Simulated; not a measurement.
Crystal: AgBr.

```
Ag Br
1.0
     3.60407    0.00000    0.00000
     0.00000    3.60407    0.00000
     0.00000    0.00000    3.60407
Ag Br
1 1
Direct
  0.00000 0.00000 0.00000
  0.50000 0.50000 0.50000
```

Measurements of this composition are mostly on another form, of space group No. 225.

Program: an electronic-structure code. Alike in all runs: potentials or basis all-electron LAPW, scalar-relativistic; no spin polarisation; cell as given; k mesh 7 × 7 × 7; basis error allowed 0.001 eV/atom.

Order these runs on this cell by their pressure, lowest first.
A. level PBE; cutoff (eV) 173; smearing gaussian 0.05 eV
B. level revPBE+D4; cutoff (eV) 172; smearing fermi-dirac 0.05 eV
C. level RPBE; cutoff (eV) 173; smearing gaussian 0.1 eV

B (-2.4 GPa), A (-0.3 GPa), C (2.5 GPa).

Timing: 3 timed runs behind this (inputs of 2 atoms) took 7.2 to 12 s of wall time each, on one thread of Intel Xeon at 2.7 GHz. The hosts were shared, so the times are rough. The program was a development build.
